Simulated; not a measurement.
The geometry is COD entry 1522384, unchecked; take it as a test cell. The listed cell was then made from it by scaling, straining or moving an atom.

An input for YPd₃: DFT, LDA, all-electron PAW with datasets made for the crystal, scalar-relativistic.

Command: `dft run input.yaml --threads 1 --pin off --max-ram 4096MiB --backend cpu --events-out ev --progress --plain --runs-dir out` The run took 37 s on 1 thread of Arm Neoverse V2, on a shared host, peak memory 0.88 GiB.

```yaml
crystal:
  lattice:
    - [3.98664, 0.0, 0.0]
    - [0.0, 3.98664, 0.0]
    - [0.0, 0.0, 4.068]
  atoms:
    - { symbol: "Y", position: [0.0, 0.0, 0.0] }
    - { symbol: Pd, position: [0.0, 0.5, 0.5] }
    - { symbol: Pd, position: [0.5, 0.0, 0.5] }
    - { symbol: Pd, position: [0.5, 0.5, 0.0] }
kpoints:
  mp_grid: { grid: [8, 8, 8] }
scf:
  occupations: { method: fermi_dirac, width: 0.05 }
hamiltonian:
  xc: lda
  pseudopotentials: { kind: all_electron, datasets: crystal }
output:
  forces: true
  stress: true
  eigenvalues: true
  efg: { contact_densities: true }
```

Set-up and iterations as logged by the program (the results part is left out, to be predicted):

```
hamiltonian.pseudopotentials.datasets: crystal makes datasets for this crystal and solves the spheres of its atoms anew in each pass: cutoff 260.0 eV, the density's 1040.0 eV; for an error of 0.50 meV an atom under PBE, 2.0 meV for the cell; an energy difference from a run of another recipe may be off by several times the error for the cell, under r2SCAN by more, where some 0.1 meV an atom stays at smaller errors; Y in spheres of 1.376 Å, 11 of its electrons in bands; Pd in spheres of 1.376 Å, 18 of its electrons in bands
band count auto-derived: 41 (N_el = 65.0; filled up to band 33; 39 by the electrons, moments and atoms)
Engine: dft
Pseudopotentials: kind: all_electron
Pseudopotential: Y, paw, valence charge 11, recommended cutoff 260 eV (normal), Koelling and Harmon's equation, gaussian nucleus
Pseudopotential: Pd, paw, valence charge 18, recommended cutoff 260 eV (normal), Koelling and Harmon's equation, gaussian nucleus
Functional definition: SPW92
  exchange = slater_x
  correlation = pw_c
Crystal: 4 atoms, lattice volume = 64.654 Å³
Basis set: ecut = 260 eV, 619 PW (Γ)
Bands: 41, of which v1, the nominal top of the filled ones, is band 33 counted from 1 (32 counted from 0)
Symmetry: 16 space group operations
Space group: P4/mmm (ITA 123), of the structure as read, at distance tolerance 4.0e-5 Å
k-points: 75 of 512
Non-local potential: Y, projectors of the file, l = 0: 2, l = 1: 2, l = 2: 1
Non-local potential: Pd, projectors of the file, l = 0: 2, l = 1: 2, l = 2: 2
PAW form: soft (Blöchl's): semilocal exchange-correlation on the pseudo side does not see the compensation charge
PAW one-centre angular grid: Y, 590 points (default); XC on its mesh's 1893 points in the sphere
PAW one-centre angular grid: Pd, 590 points (default); XC on its mesh's 1877 points in the sphere
Initial density: superposition of atomic densities (neutral atoms: chi_scale 0, normalization atom)
Initial wavefunctions: pseudopotential atomic-orbital guess
Functional: x = slater, c = lda
iter 1 solved again at ethr=1.48e-2 eV; its pass at ethr=1.00e-1 eV (dr2=9.59e0 eV) is discarded
SCF iter   1: F=—  HF=-503557.526345 eV  |F-HF|=—  |Δ(HF+E_count)|=         —  Δρ=1.21e-1  dr2=1.07e1  ethr=1.48e-2  ⟨swp⟩=2.4  Hψ=14798  notcnv=0
iter 2 solved again at ethr=3.81e-4 eV; its pass at ethr=1.48e-2 eV (dr2=2.48e-1 eV) is discarded
SCF iter   2: F=—  HF=-503555.774225 eV  |F-HF|=—  |Δ(HF+E_count)|=    1.75e0  Δρ=1.91e-2  dr2=2.35e-1  ethr=3.81e-4  ⟨swp⟩=3.6  Hψ=12920  notcnv=0
SCF iter   3: F=—  HF=-503555.477276 eV  |F-HF|=—  |Δ(HF+E_count)|=   2.97e-1  Δρ=1.49e-2  dr2=1.51e-1  ethr=3.61e-4  ⟨swp⟩=2.5  Hψ=6195  notcnv=0
SCF iter   4: F=—  HF=-503555.565510 eV  |F-HF|=—  |Δ(HF+E_count)|=   8.82e-2  Δρ=1.63e-2  dr2=2.07e-1  ethr=2.32e-4  ⟨swp⟩=3.0  Hψ=8261  notcnv=0
SCF iter   5: F=—  HF=-503555.593511 eV  |F-HF|=—  |Δ(HF+E_count)|=   2.80e-2  Δρ=8.98e-3  dr2=6.91e-2  ethr=2.32e-4  ⟨swp⟩=2.8  Hψ=6232  notcnv=0
SCF iter   6: F=—  HF=-503555.588521 eV  |F-HF|=—  |Δ(HF+E_count)|=   4.99e-3  Δρ=3.01e-3  dr2=9.03e-3  ethr=1.06e-4  ⟨swp⟩=2.7  Hψ=6255  notcnv=0
SCF iter   7: F=—  HF=-503555.590310 eV  |F-HF|=—  |Δ(HF+E_count)|=   1.79e-3  Δρ=8.24e-4  dr2=4.55e-4  ethr=1.39e-5  ⟨swp⟩=2.9  Hψ=5697  notcnv=0
SCF iter   8: F=—  HF=-503555.590300 eV  |F-HF|=—  |Δ(HF+E_count)|=   1.07e-5  Δρ=5.80e-4  dr2=1.96e-4  ethr=7.01e-7  ⟨swp⟩=2.5  Hψ=6533  notcnv=0
SCF iter   9: F=—  HF=-503555.590266 eV  |F-HF|=—  |Δ(HF+E_count)|=   3.32e-5  Δρ=1.30e-4  dr2=1.42e-5  ethr=3.01e-7  ⟨swp⟩=3.0  Hψ=5804  notcnv=0
SCF iter  10: F=—  HF=-503555.590267 eV  |F-HF|=—  |Δ(HF+E_count)|=   9.47e-7  Δρ=7.21e-5  dr2=4.90e-6  ethr=2.19e-8  ⟨swp⟩=2.7  Hψ=5620  notcnv=0
SCF iter  11: F=-503555.590267 eV  HF=-503555.590267 eV  |F-HF|=1.14e-8  |Δ(HF+E_count)|=   6.95e-7  Δρ=8.10e-6  dr2=6.06e-8  ethr=7.54e-9  ⟨swp⟩=2.5  Hψ=5579  notcnv=0
```

Spin polarisation is left out, and whether a magnetic state lies lower isn't shown here.

(1) What pressure will this run report?

Results:

(1) 0.25 GPa (positive in compression).
